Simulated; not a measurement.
**Sensitivity of the gradients in AlHO2 to the input**

This input was run with an electronic-structure code:

```yaml
crystal:
  lattice:
    - [9.336, 0.0, 0.0]
    - [0.0, 2.818, 0.0]
    - [0.0, 0.0, 4.328]
  atoms:
    - { symbol: Al, position: [0.8583630918, 0.25, 0.0487648744] }
    - { symbol: Al, position: [0.1416369082, 0.75, 0.9512351256] }
    - { symbol: Al, position: [0.6416369082, 0.75, 0.5487648744] }
    - { symbol: Al, position: [0.3583630918, 0.25, 0.4512351256] }
    - { symbol: H, position: [0.09448426, 0.25, 0.4213530906] }
    - { symbol: H, position: [0.90551574, 0.75, 0.5786469094] }
    - { symbol: H, position: [0.40551574, 0.75, 0.9213530906] }
    - { symbol: H, position: [0.59448426, 0.25, 0.0786469094] }
    - { symbol: O, position: [0.1959535179, 0.25, 0.6993721247] }
    - { symbol: O, position: [0.8040464821, 0.75, 0.3006278753] }
    - { symbol: O, position: [0.3040464821, 0.75, 0.1993721247] }
    - { symbol: O, position: [0.6959535179, 0.25, 0.8006278753] }
    - { symbol: O, position: [0.0548669393, 0.25, 0.2009168157] }
    - { symbol: O, position: [0.9451330607, 0.75, 0.7990831843] }
    - { symbol: O, position: [0.4451330607, 0.75, 0.7009168157] }
    - { symbol: O, position: [0.5548669393, 0.25, 0.2990831843] }
kpoints:
  mp_grid: { grid: [3, 7, 5] }
scf:
  occupations: { method: fermi_dirac, width: 0.02 }
  mixing: { algorithm: msr1, beta: 0.3, ndim: 16 }
hamiltonian:
  xc: pbe
  pseudopotentials: { kind: paw }
output:
  forces: true
  stress: true
  populations: true
  efg:
    quadrupole_moments_barn: { Al: 0.1466, H: 0.00285783, O: -0.02558 }
    contact_densities: true
```

It converged. Of its output the block on the nuclei alone is shown, without the SCF iterations, energies, forces and stress (one atom of each set):

```
--- PAW observables at the nuclei: V_zz in 10²¹ V/m², potentials from the cell's mean, atoms counted from 1 ---
  atom   1  Al V_zz =    +0.634572   η = 0.7253   by run symmetry: allowed   C_q = +2.2494 MHz
            electrostatic potential = -1230.072568 V   contact ρ = 10078.458671 e/Å³
  atom   5  H  V_zz =    +2.116967   η = 0.0231   by run symmetry: allowed   C_q = +0.1463 MHz
            electrostatic potential = -40.837336 V   contact ρ = 2.622460 e/Å³
  atom   9  O  V_zz =    -2.439065   η = 0.6264   by run symmetry: allowed   C_q = +1.5086 MHz
            electrostatic potential = -624.096229 V   contact ρ = 2154.352674 e/Å³
  atom  13  O  V_zz =    +7.321592   η = 0.1137   by run symmetry: allowed   C_q = -4.5286 MHz
            electrostatic potential = -623.182549 V   contact ρ = 2154.070257 e/Å³
```

Question: Can these gradients be trusted, and how do they compare with a run on standard settings?

Answer: They agree with the standard run. Against the standard input the change is `scf.mixing.algorithm`: not typed → msr1; `scf.mixing.beta`: not typed → 0.3; `scf.mixing.ndim`: not typed → 16. A site carries the number of its first atom; V_zz in 10²¹ V/m².

```
site  atom  V_zz standard  η standard  V_zz here  η here
  Al     1           0.63        0.73       0.63    0.73
   H     5           2.12        0.02       2.12    0.02
  O9     9          -2.44        0.63      -2.44    0.63
 O13    13           7.32        0.11       7.32    0.11
```

All printed values agree. Mixing, solver and start steer the path to self-consistency, not the state that is reached here.

On the reference run: At this cell the PBE pressure is 11 GPa, so with PBE the cell would grow if it were relaxed. The entry's cell may itself be off. The entry's hydrogen positions were far off; the other atoms hardly move on relaxation.

Cost: of two timed runs behind this (inputs of 16 atoms), the shorter took 12 s of wall time and the longer 52 s, on one thread of Arm Neoverse V1. Launch command: `dft run input.yaml --threads 1 --pin off --max-ram 2560MiB --backend cpu --events-out ev --progress --plain --runs-dir out`. The hosts were shared, and the program was a development build.
